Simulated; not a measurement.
## YHg (Pm-3m): elastic constants by finite strains

Level of theory: r²SCAN, all-electron LAPW, scalar-relativistic.

The cell comes from a PAW relaxation under the same functional.

Launched as:

```sh
dft run input.yaml --threads 1 --pin off --max-ram 2560MiB --backend cpu --events-out ev --progress --plain --runs-dir out
```

input.yaml:

```yaml
crystal:
  lattice:
    - [3.70514558204, 0.0, 0.0]
    - [0.0, 3.70514558204, 0.0]
    - [0.0, 0.0, 3.70514558204]
  atoms:
    - { symbol: "Y", position: [0.5, 0.5, 0.5] }
    - { symbol: Hg, position: [0.0, 0.0, 0.0] }
kpoints:
  mp_grid: { grid: [14, 14, 14] }
scf:
  occupations: { method: fermi_dirac, width: 0.08 }
hamiltonian:
  xc: r2scan
  pseudopotentials: { kind: all_electron, lapw: { basis_error: 0.001 } }
elastic:
  mode: relaxed_ion
  stencil: four_point
  amplitude: 0.003
```

The program printed:

```
Warning: RAYON_NUM_THREADS=1 ignored (pool sized by the plan → 1); use --threads N
LAPW: plane waves up to 7.042 Å⁻¹, error target 1.0e-3 eV per atom; small_component_spin mean_spin; Y in spheres of 1.491 Å, 27 of its electrons in bands, Dirac shells []; Hg in spheres of 1.621 Å, 34 of its electrons in bands, ...
Engine: dft, aarch64-unknown-linux-gnu
Pseudopotentials: kind: all_electron
Pseudopotential: Y, LAPW, valence charge 27, lapw/all_electron/scalar/gaussian/Y, Koelling and Harmon's equation, gaussian nucleus
Pseudopotential: Hg, LAPW, valence charge 34, lapw/all_electron/scalar/gaussian/Hg, Koelling and Harmon's equation, gaussian nucleus
Functional definition: r2SCAN
  parameter k0 = 0.174
  parameter k1 = 0.065
  parameter a1 = 4.9479
  exchange = r2scan_x(k0 = k0, k1 = k1, a1 = a1)
  correlation = r2scan_c
Crystal: 2 atoms, lattice volume = 50.865 Å³
Basis set: ecut = 188.95497909980787 eV, 305 PW (Γ), exchange–correlation at level 3
Bands: 37, of which v1, the nominal top of the filled ones, is band 31 counted from 1 (30 counted from 0)
Symmetry: 48 space group operations
Space group: Pm-3m (ITA 221), of the structure as read, at distance tolerance 3.7e-5 Å
[... 193 lines left out ...]
  strain η (Voigt 11):  stress-route row diagonal C_11 = 101.68 GPa, energy-path curvature d²(F+E_count)/dδ²/Ω₀ = 101.68 GPa
    cells at ±δ against ±2δ: C31 58.27 and 58.28 GPa, apart by 0.01 % of the column's largest entry
         δ    σ_11 (GPa)             F (eV)   n_scf  n_hpsi   n_pw
    -6.000e-3      -0.5809     -626028.0808125      14  525538    308   relax 0 steps, max|allowed force component| 1.97e-31 eV/Å
    -3.000e-3      -0.2685     -626028.0812167      12  465147    308   relax 0 steps, max|allowed force component| 2.96e-31 eV/Å
     3.000e-3       0.3416     -626028.0811443      14  528787    308   relax 0 steps, max|allowed force component| 3.94e-31 eV/Å
     6.000e-3       0.6392     -626028.0806769      14  525814    308   relax 0 steps, max|allowed force component| 2.96e-31 eV/Å
  strain η (Voigt 23):  stress-route row diagonal C_44 = 40.28 GPa, energy-path curvature d²(F+E_count)/dδ²/Ω₀ = 40.26 GPa
    cells at ±δ against ±2δ: C44 40.28 and 40.28 GPa, apart by 0.01 % of the column's largest entry
         δ    σ_23 (GPa)             F (eV)   n_scf  n_hpsi   n_pw
    -6.000e-3      -0.2417     -626028.0810957      12  743145    308   relax 0 steps, max|allowed force component| 2.76e-30 eV/Å
    -3.000e-3      -0.1208     -626028.0812682      12  747027    308   relax 0 steps, max|allowed force component| 1.77e-30 eV/Å
     3.000e-3       0.1208     -626028.0812682      12  746994    308   relax 0 steps, max|allowed force component| 1.77e-30 eV/Å
     6.000e-3       0.2417     -626028.0810957      12  743049    308   relax 0 steps, max|allowed force component| 4.04e-30 eV/Å
```

The calculation finished and met its thresholds.

Strained cells:

Elastic constants of a crystal by Kohn-Sham DFT: slopes of the stress over finite engineering strains of the given cell, Voigt indices, Cartesian axes as in the input; stress of each strained cell less that at rest, tension positive.

| strain component | strain | stress xx (GPa) | stress yy (GPa) | stress zz (GPa) | stress yz (GPa) | stress xz (GPa) | stress xy (GPa) | relaxation steps |
| --- | --- | --- | --- | --- | --- | --- | --- | --- |
| xx | -0.006 | -0.6199 | -0.3553 | -0.3553 | 0 | 0 | 0 | 0 |
| xx | -0.003 | -0.3075 | -0.1762 | -0.1762 | 0 | 0 | 0 | 0 |
| xx | 0.003 | 0.3026 | 0.1734 | 0.1734 | 0 | 0 | 0 | 0 |
| xx | 0.006 | 0.6002 | 0.344 | 0.344 | 0 | 0 | 0 | 0 |
| yz | -0.006 | -0.0025 | -0.0026 | -0.0026 | -0.2417 | 0 | 0 | 0 |
| yz | -0.003 | -0.0006 | -0.0006 | -0.0006 | -0.1208 | 0 | 0 | 0 |
| yz | 0.003 | -0.0006 | -0.0006 | -0.0006 | 0.1208 | 0 | 0 | 0 |
| yz | 0.006 | -0.0025 | -0.0026 | -0.0026 | 0.2417 | 0 | 0 | 0 |

Elastic constants:

```
Pressure at rest         : -0.039 GPa
Least elastic eigenvalue : 40.28 GPa
Elastically stable       : yes
```

| index | elastic (GPa) |
| --- | --- |
| 11 | 101.7 |
| 12 | 58.26 |
| 44 | 40.28 |

Elastic moduli:

Hill averages of a grain aggregate, Debye temperature from the mean sound speed over directions.

```
Bulk modulus                     : 72.74 GPa
Shear modulus                    : 31.43 GPa
Young modulus                    : 82.42 GPa
Poisson ratio                    : 0.3111
Bulk over shear modulus          : 2.314
Elastic anisotropy index         : 0.4736
Least young modulus              : 59.23 GPa
Largest young modulus            : 102 GPa
Longitudinal sound speed         : 3483 m/s
Transverse sound speed           : 1824 m/s
Elastic debye temperature        : 205.2 K
Linear compressibility (x, y, z) : 4.583, 4.583, 4.583 1/TPa
Zener ratio                      : 1.856
Cauchy pressure                  : 17.98 GPa
```

Limits of these numbers: responses of metals move with mesh and smearing; no spin-orbit coupling on heavy atoms.

It took 23 min on 1 thread of Arm Neoverse V1, on a shared host, peak memory 1.6 GiB.
